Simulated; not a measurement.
# CdAg: zone-centre modes under pressure

CdAg, Pm-3m, a = 3.310 Å. The structure is a COD entry; whether it is the stable form wasn't checked. The program: PBEsol, PAW, 420 eV, Γ-centred 12×12×12 mesh on 2 atoms, Fermi-Dirac smearing 0.15 eV; no spin polarisation. Cell and atoms are relaxed at each pressure with the symmetry kept; optical modes at Γ by linear response, in cm⁻¹, the highest.

```tsv
P (GPa)	V (Å³/atom)	ω1
0	18.131	137.1
3	17.617	147.5
10	16.687	?
```

Question: Get the mode's Grüneisen parameter γ = −d ln ω/d ln V from the other rows and predict the missing frequency.

Answer: ln(V/V0) = 0.0000, -0.0288, -0.0830; a line through ln(ω/ω0) of the 2 known rows gives ω1: γ = 2.539, predicted 169.3, computed 168.2. The miss is 0.6 %, or 3 % of the shift under pressure, so a constant γ serves at that level. In a metal these frequencies hang on the mesh and smearing.

The mesh isn't the same in all rows (12×12×12, 14×14×14).

Cost: 3 runs of about 1.1 core-minutes in all, on Intel Xeon 6975P-C (Granite Rapids) (shared hosts).